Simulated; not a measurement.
# Cu2O (Cuprite) (Pn-3m): notebook

One crystal, Cu2O (Cuprite), is run at these levels: PBE, LDA; tasks: band structure, single point, equation of state.

All numbers are computed with an electronic-structure code; they aren't measurements. Logs are shortened: lines on timing, memory, paths and dates and some standing lists are left out, and cuts for length are marked.

**Experimental background.**

From “Importance of surface oxygen vacancies for ultrafast hot carrier relaxation and transport in Cu2O”, 2021, arxiv:2103.03167, for a bulk crystal of Cu2O: band gap 2.17 eV (direct).

The runs below are set against these values where they give the same quantity.

## (1) Starting point

The structure is cubic, space group Pn-3m (No. 224). Conventional cell: a = 4.260 Å, b = 4.260 Å, c = 4.260 Å, α = 90.00°, β = 90.00°, γ = 90.00°. Cu (site symmetry -3m) is surrounded by 2 O at 1.84 Å. O (site symmetry -43m) is surrounded by 4 Cu at 1.84 Å.

## (2) Band structure, PBE

File input.yaml:

```yaml
crystal:
  lattice:
    - [4.26, 0.0, 0.0]
    - [0.0, 4.26, 0.0]
    - [0.0, 0.0, 4.26]
  atoms:
    - { symbol: Cu, position: [0.75, 0.25, 0.75] }
    - { symbol: Cu, position: [0.75, 0.75, 0.25] }
    - { symbol: Cu, position: [0.25, 0.75, 0.75] }
    - { symbol: Cu, position: [0.25, 0.25, 0.25] }
    - { symbol: O, position: [0.5, 0.5, 0.5] }
    - { symbol: O, position: [0.0, 0.0, 0.0] }
hamiltonian:
  xc: pbe
  pseudopotentials: { kind: paw }
kpoints:
  mp_grid: { grid: [6, 6, 6] }
  band_path:
    path:
      - [[0.0, 0.0, 0.0], [0.0, 0.5, 0.0], [0.5, 0.5, 0.0], [0.0, 0.0, 0.0], [0.5, 0.5, 0.5], [0.0, 0.5, 0.0]]
      - [[0.5, 0.5, 0.0], [0.5, 0.5, 0.5]]
    npoints: 14
scf:
  occupations: { method: fermi_dirac, width: 0.05 }
  n_extra_bands: 15
output:
  forces: true
  stress: true
  eigenvalues: true
  fatbands: true
```

Potentials or basis: built-in PAW.

Launch:

```sh
> dft run input.yaml --threads 2 --pin off --max-ram 5120MiB --backend cpu --events-out ev --progress --plain --runs-dir out
```

The log of the run:

```text
Warning: RAYON_NUM_THREADS=2 ignored (pool sized by the plan → 2); use --threads N
scf.n_extra_bands = 15 over 44 filled bands (N_el = 88.0): the run solves 59 bands
Engine: dft, x86_64-unknown-linux-gnu
Pseudopotentials: kind: paw
Pseudopotential: Cu, paw, valence charge 19, recommended cutoff 420 eV (normal), Cu.paw
Pseudopotential: O, paw, valence charge 6, recommended cutoff 420 eV (normal), O.paw
Functional definition: PBE
  parameter kappa = 0.804
  parameter beta = 0.06672455060314922
  exchange = pbe_x(kappa = kappa, mu = beta*pi^2/3)
  correlation = pbe_c(beta = beta)
Crystal: 6 atoms, lattice volume = 77.309 Å³
Basis set: ecut = 420 eV, 1503 PW (Γ), exchange–correlation on 60×60×60 points (8 copies of the dense FFT grid, shifted against one another)
Bands: 59, of which v1, the nominal top of the filled ones, is band 44 counted from 1 (43 counted from 0)
Symmetry: 48 space group operations
Space group: Pn-3m (ITA 224), of the structure as read, at distance tolerance 4.3e-5 Å
k-points: 20 of 216
Non-local potential: Cu, projectors of the file, l = 0: 3, l = 1: 2, l = 2: 3, l = 3: 1
Non-local potential: O, projectors of the file, l = 0: 2, l = 1: 2, l = 2: 1
PAW form: soft (Blöchl's): semilocal exchange-correlation on the pseudo side does not see the compensation charge
PAW one-centre angular grid: Cu, 590 points (default); XC on 64 Gauss nodes
PAW one-centre angular grid: O, 110 points (default); XC on 64 Gauss nodes
Initial density: superposition of atomic densities (neutral atoms: chi_scale 0, normalization atom), corrected by the library's trained network
Initial wavefunctions: pseudopotential atomic-orbital guess
Functional: x = pbe(κ = 0.804, μ = 0.2195149727645171), c = pbe(β = 0.06672455060314922)
SCF iter   1: F=—  HF=-27632.969205 eV  |F-HF|=—  |Δ(HF+E_count)|=         —  Δρ=1.54e-3  dr2=1.01e-3  ethr=1.77e-3  ⟨swp⟩=5.4  Hψ=4390  notcnv=0  defer=24
preconditioner: auto → Resta (q_TF=auto, 2.788 Å⁻¹)  ε∞=6.9  [insulator: Δε(μ)=0.536 eV  Ē_g=13.017 eV  σ=0.050 eV  W_gap=0.99  n_scr=26 (ndim 8)  ℏωp=31.6 eV  f_vac=0.023  D(μ)=0.00/eV (n_scr^D=0)  ε∞_Penn≈6.9]
SCF iter   2: F=—  HF=-27632.969839 eV  |F-HF|=—  |Δ(HF+E_count)|=   6.34e-4  Δρ=6.38e-4  dr2=1.81e-4  ethr=1.15e-6  ⟨swp⟩=3.0  Hψ=2159  notcnv=0  defer=88
SCF iter   3: F=—  HF=-27632.970048 eV  |F-HF|=—  |Δ(HF+E_count)|=   2.09e-4  Δρ=7.76e-4  dr2=2.71e-4  ethr=2.05e-7  ⟨swp⟩=2.0  Hψ=1880  notcnv=0  defer=88
SCF iter   4: F=—  HF=-27632.970050 eV  |F-HF|=—  |Δ(HF+E_count)|=   1.94e-6  Δρ=1.42e-4  dr2=1.27e-5  ethr=2.05e-7  ⟨swp⟩=2.0  Hψ=1423  notcnv=0  defer=88
SCF iter   5: F=—  HF=-27632.969877 eV  |F-HF|=—  |Δ(HF+E_count)|=   1.74e-4  Δρ=7.93e-5  dr2=3.51e-6  ethr=1.45e-8  ⟨swp⟩=2.0  Hψ=1532  notcnv=0  defer=88
SCF iter   6: F=—  HF=-27632.969877 eV  |F-HF|=—  |Δ(HF+E_count)|=   4.39e-8  Δρ=2.01e-5  dr2=2.21e-7  ethr=3.99e-9  ⟨swp⟩=2.1  Hψ=1467  notcnv=0  defer=88
SCF iter   7: F=-27632.969877 eV  HF=-27632.969877 eV  |F-HF|=7.41e-9  |Δ(HF+E_count)|=   1.46e-8  Δρ=1.28e-5  dr2=6.17e-8  ethr=1.14e-10  ⟨swp⟩=8.9  Hψ=5292  notcnv=0
SCF 1 converged in 7 iterations: F = -27632.969877 eV  dr2 = 6.17e-8
NSCF: frozen V_eff on 86 k-points
SCF converged after 7 iterations
Free energy (F): -27632.969877 eV
Harris-Foulkes:  -27632.969877 eV  (|F-HF|=7.41e-9)
Internal energy: -27632.969792 eV  (E = F + TS)
E sigma→0 (E₀):  -27632.969834 eV
Entropy (-TS):   -0.000085 eV (-0.014 meV/atom)
Fermi energy:    11.314111 eV
--- Per-component energies (eV) ---
  E_band       = -1830.436009
  E_kinetic    = 1544.912585
  E_local      = -19739.510696  (includes V_loc(G=0)·N_el)
  E_nonlocal   = 1675.962146
  E_hartree    = 8615.978354
  E_xc         = -498.753652
  E_vxc        = -641.148848  (∫ρ·V_xc dr)
  E_paw        = -6981.305445  (= ΣΔE_a)
  E_vpaw       = -1902.648819  (= ΣTr[D̂ρ^β])
  E_aug_tail   = 0.006066  (compensation charges beyond the density's cutoff)
  E_ewald      = -12250.259150
  E_smearing   = -0.000085  (= −TS)
  E_closure    = 0.000000  (closes the sum)
  Σ components = -27632.969877   (vs F -27632.969877, Δ=0.00e0)
--- Forces (eV/Å), atoms counted from 1 ---
  atom   1  Cu     0.00000000    -0.00000000     0.00000000
  atom   2  Cu     0.00000000    -0.00000000     0.00000000
  atom   3  Cu     0.00000000    -0.00000000    -0.00000000
  atom   4  Cu     0.00000000    -0.00000000     0.00000000
  atom   5  O      0.00000000    -0.00000000     0.00000000
  atom   6  O     -0.00000000    -0.00000000     0.00000000
  max |Σ_I F_I| component: 2.31e-18 eV/Å
--- Stress (GPa, compression-positive) ---
        3.218586       0.000000       0.000000
        0.000000       3.218586       0.000000
        0.000000       0.000000       3.218586
  P = ⅓ Tr σ = 3.2186 GPa (32.186 kbar)
--- Band table (eV; the first three rows and the last of 20) ---
  k-point 0: bands = ["-101.0674", "-101.0660", "-101.0660", "-101.0660", "-58.6265", "-58.6123", "-58.6123", "-58.6123", "-58.3877", "-58.3877", "-58.3800", "-58.3800", "-58.3800", "-58.3766", "-58.3766", "-58.3766", "-9.2098", "-8.4590", "3.7048", "3.7048", "3.7048", "6.0991", "6.1481", "6.1481", "6.1481", "7.9757", "7.9757", "8.1042", "8.1042", "8.1042", "8.9877", "8.9877", "9.1012", "9.1012", "9.1012", "9.2415", "9.2415", "9.2415", "9.4442", "9.4442", "9.4442", "10.9989", "10.9989", "10.9989", "11.5329", "12.2115", "12.2115", "18.9105", "18.9105", "18.9105", "20.2743", "20.2743", "20.2743", "21.5032", "23.6585", "23.6585", "23.6585", "23.6935", "23.6935"]
  k-point 1: bands = ["-101.0673", "-101.0661", "-101.0660", "-101.0660", "-58.6256", "-58.6132", "-58.6122", "-58.6122", "-58.3871", "-58.3869", "-58.3805", "-58.3798", "-58.3798", "-58.3774", "-58.3768", "-58.3768", "-9.1587", "-8.5083", "3.7742", "3.8075", "3.8075", "5.5495", "5.8889", "5.8889", "6.5613", "8.0247", "8.1052", "8.1348", "8.2964", "8.2964", "8.9750", "9.0072", "9.0420", "9.1378", "9.1378", "9.1482", "9.2986", "9.2986", "9.3085", "9.4198", "9.4198", "10.1340", "10.9306", "10.9306", "11.7728", "12.6495", "13.1287", "18.4414", "18.7797", "18.7797", "18.9574", "19.6980", "19.6980", "22.5132", "23.4942", "23.8296", "24.4080", "24.4080", "25.3603"]
  k-point 2: bands = ["-101.0671", "-101.0664", "-101.0660", "-101.0660", "-58.6230", "-58.6158", "-58.6122", "-58.6122", "-58.3857", "-58.3849", "-58.3819", "-58.3795", "-58.3795", "-58.3794", "-58.3772", "-58.3772", "-9.0200", "-8.6440", "3.9915", "4.0834", "4.0834", "4.9162", "5.3765", "5.3765", "7.0164", "8.0082", "8.1749", "8.4100", "8.6179", "8.6179", "8.7882", "8.8610", "8.9453", "9.0611", "9.0887", "9.0887", "9.2152", "9.2604", "9.3452", "9.3452", "9.5931", "9.5931", "10.7475", "10.7475", "12.4247", "13.7306", "13.7342", "16.9927", "18.5183", "18.5183", "18.6360", "18.9419", "18.9419", "22.2882", "23.8197", "24.7832", "25.4150", "25.4150", "25.5024"]
  k-point 19: bands = ["-101.0665", "-101.0663", "-101.0663", "-101.0663", "-58.6271", "-58.6121", "-58.6121", "-58.6121", "-58.3869", "-58.3869", "-58.3869", "-58.3770", "-58.3770", "-58.3768", "-58.3768", "-58.3768", "-9.0298", "-8.5369", "3.8013", "3.8013", "3.8013", "5.2657", "5.2657", "5.2657", "7.7611", "7.7611", "7.7611", "8.4758", "8.4758", "8.7109", "8.7109", "8.7109", "9.0563", "9.0563", "9.0563", "9.2537", "9.2537", "9.2537", "9.3905", "9.3905", "10.0134", "10.4303", "10.4303", "10.4303", "13.4227", "13.4227", "13.4227", "15.8722", "15.8722", "15.8722", "18.0571", "18.6625", "24.8680", "24.8680", "25.9409", "25.9409", "25.9409", "27.2237", "27.2237"]
```

Run time: 6.9 s. Hardware: 2 threads of Intel Xeon Platinum 8375C at 2.90GHz (Ice Lake), shared host; peak memory 0.51 GiB.

Results:

```yaml
Free_energy: -27632.9699 eV
Pressure: 3.2 GPa
Band_gap_on_the_k_mesh: 0.53 eV, direct
Band_gap_along_the_path: 0.53 eV, direct
```

Levels at the corners of the path, in eV from the valence-band top:
```tsv
point	band 42	band 43	band 44	band 45	band 46	band 47
Γ	0.00	0.00	0.00	0.53	1.21	1.21
X	-1.20	-0.39	-0.39	2.25	2.25	4.21
M	-1.21	-0.66	-0.66	1.90	1.90	3.83
Γ	0.00	0.00	0.00	0.53	1.21	1.21
R	-0.57	-0.57	-0.57	2.42	2.42	2.42
X	-1.20	-0.39	-0.39	2.25	2.25	4.21
M	-1.21	-0.66	-0.66	1.90	1.90	3.83
R	-0.57	-0.57	-0.57	2.42	2.42	2.42
```

Caveat: the pressure holds a Pulay correction of +0.4 GPa for the finite cutoff.

## (3) Band structure, PBE

Edit input.yaml of step 2 so:

```diff
@@ -14,3 +14,3 @@
   xc: pbe
-  pseudopotentials: { kind: paw }
+  pseudopotentials: { kind: paw, core: small }
 kpoints:
@@ -29,2 +29,6 @@
   eigenvalues: true
-  fatbands: true
+  fatbands: false
+  write_density: true
+  write_potential: true
+  elf: true
+  volumetric_format: npy
```

Potentials or basis: built-in PAW.

Launch:

```sh
> dft run input.yaml --threads 2 --pin off --max-ram 5120MiB --backend cpu --events-out ev --progress --plain --runs-dir out
```

Wall time 5.2 s (2 threads of Intel Xeon Platinum 8375C at 2.90GHz (Ice Lake), shared host); peak memory 0.53 GiB.

Results (log left out):

| Property | Result |
| --- | --- |
| Free energy | -27632.9699 eV |
| Pressure | 3.2 GPa |
| Band gap on the k mesh | 0.53 eV, direct |
| Band gap along the path | 0.53 eV, direct |

Levels at the corners of the path, in eV from the valence-band top:
| point | band 41 | band 42 | band 43 | band 44 | band 45 | band 46 | band 47 | band 48 |
| --- | --- | --- | --- | --- | --- | --- | --- | --- |
| Γ | -1.55 | 0.00 | 0.00 | 0.00 | 0.53 | 1.21 | 1.21 | 7.91 |
| X | -1.20 | -1.20 | -0.39 | -0.39 | 2.25 | 2.25 | 4.21 | 4.21 |
| M | -1.21 | -1.21 | -0.66 | -0.66 | 1.90 | 1.90 | 3.83 | 3.83 |
| Γ | -1.55 | 0.00 | 0.00 | 0.00 | 0.53 | 1.21 | 1.21 | 7.91 |
| R | -0.99 | -0.57 | -0.57 | -0.57 | 2.42 | 2.42 | 2.42 | 4.87 |
| X | -1.20 | -1.20 | -0.39 | -0.39 | 2.25 | 2.25 | 4.21 | 4.21 |
| M | -1.21 | -1.21 | -0.66 | -0.66 | 1.90 | 1.90 | 3.83 | 3.83 |
| R | -0.99 | -0.57 | -0.57 | -0.57 | 2.42 | 2.42 | 2.42 | 4.87 |

Caveat: the pressure holds a Pulay correction of +0.4 GPa for the finite cutoff.

(Part 1 of 2 ends here.)
